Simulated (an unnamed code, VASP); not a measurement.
## HgSe in VASP and in the unnamed code

```
Hg Se
1.0
    -0.01897    2.80754    2.80013
     2.85032   -0.02190    2.80307
     2.82427    2.78442    0.00415
Hg Se
1 1
Direct
  0.00000 0.00000 0.00000
  0.50000 0.50000 0.50000
```

Alike in both runs: task single point; functional PBEsol; k mesh 12 × 12 × 12; occupations gaussian, width 0.1 eV; no spin polarisation.

|  | VASP | unnamed code |
| --- | --- | --- |
| version | VASP 6.6.1 | unnamed code |
| potentials or method | VASP PAW PBE potentials, release 64 (Hg, Se) | scalar-relativistic, plane waves, PAW |
| plane-wave cutoff (eV) | 520 | 420 |
| valence electrons in the cell | 18 | 36 |

|  | VASP | unnamed code | unnamed code less VASP |
| --- | --- | --- | --- |
| gap on the k mesh at the Fermi level (eV) | none | none | - |
| pressure (GPa) | 1.9 | 1.4 | -0.46 |
| largest component of the traceless stress (GPa) | 0.76 | 0.73 | -0.034 |

A gap of «none» marks a metal or a gap that the smearing closes. The functional is the same, so the differences come from potentials, cutoffs and numerics. The two sets of potentials don't hold the same shells in valence.

Caveats: the PAW data sets were made with another functional, which shifts forces and pressure a little (VASP). Spin-orbit coupling is left out, which matters for the levels of Hg.

Time and hardware:

- unnamed code: 83 s of wall time on 1 thread (processor not recorded), started by `dft run input.yaml --threads 1 --pin off --max-ram 1331MiB --backend cpu --events-out ev --progress --plain --runs-dir out`.

Each run was timed once on a host shared with other jobs, which can slow it. A time includes anything else that the run computed. The unnamed code was a development build. These times show the scale of the cost.
